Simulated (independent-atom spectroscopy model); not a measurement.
Simulated microprobe data: single-scattering Monte Carlo (8000 tracks, Dirac elastic cross sections, Joy-Luo stopping), k-ratios against notional pure-element standards, absorption on the way out, no fluorescence or Coster-Kronig feeding. H to Be give no line.

Q: At 5 keV and take-off angle 40° a compound of density 11.985 g/cm³ gives the k-ratios Mo Lα 0.240, Rh Lα 0.756. It holds only these elements. What is its simplest formula?

A: The composition follows by iterating the matrix correction: MoRh₃, with mass fractions Mo 23.7 %, Rh 76.3 %. The matrix corrections, mass fraction over k-ratio, are Mo 0.99, Rh 1.01; the escaping fractions of the generated X-rays are Mo 0.97, Rh 0.97.

Run: 0.15 s of CPU time on 1 thread of Intel(R) Xeon(R) Processor @ 2.60GHz (shared host), peak memory 0.87 GiB. The time includes the standards where they had not yet been cached.
